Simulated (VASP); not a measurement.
The system is B5W2.

```
CELL_PARAMETERS angstrom
1.50550 0.86920 6.97667
-1.50550 0.86920 6.97667
0.00000 -1.73840 6.97667
ATOMIC_POSITIONS crystal
W 0.92500 0.92500 0.92500
W 0.07500 0.07500 0.07500
B 0.50000 0.50000 0.50000
B 0.66700 0.66700 0.66700
B 0.33300 0.33300 0.33300
B 0.81400 0.81400 0.81400
B 0.18600 0.18600 0.18600
```

```yaml
Program: VASP 6.6.1
Task: relaxation of cell and atoms
Functional: LDA
Potentials_or_basis: VASP PAW LDA potentials, release 64 (W_sv, B)
Cutoff: 600 eV
k_mesh: 7 × 7 × 7
Occupations: fermi-dirac, width 0.05 eV
Spin: no spin polarisation
```

At the start: pressure 15.1 GPa; volume 7.83 Å³/atom.

Q: How do energy, volume and symmetry change on relaxing?

A: Over 11 steps the energy falls by 20.5 meV/atom and the volume is 8.15 Å³/atom (+4.1 %); space group R-3m (No. 166, to 0.05 Å).

Step by step:
```csv
step,energy change (eV),largest force (eV/Å),pressure (GPa),volume (Å³)
1,0.0000,0.4690,15.09,54.78
2,0.1030,0.1893,-19.39,60.83
3,-0.1240,0.3316,-1.32,57.25
4,-0.1240,0.3341,-1.02,57.20
5,-0.1398,0.1721,-0.10,57.06
6,-0.1411,0.1097,0.30,57.00
7,-0.1430,0.0459,-0.28,57.10
8,-0.1431,0.0293,-0.47,57.13
9,-0.1432,0.0140,0.56,56.96
10,-0.1433,0.0209,0.10,57.04
11,-0.1434,0.0077,0.03,57.05
```

Final structure:
```
W B
1.0
     1.52999    0.88334    7.03485
    -1.52999    0.88334    7.03485
     0.00000   -1.76668    7.03485
W B
2 5
Direct
  0.92371 0.92371 0.92371
  0.07629 0.07629 0.07629
  0.50000 0.50000 0.50000
  0.66902 0.66902 0.66902
  0.33098 0.33098 0.33098
  0.81481 0.81481 0.81481
  0.18519 0.18519 0.18519
```

The LDA cell relaxation behind this (7 atoms in its input) took 40 min on one MPI rank of Intel Xeon Platinum 8375C (Ice Lake). Launch command: `mpirun -np 1 vasp_std > vasp.out`. The host was shared, so the time is rough.
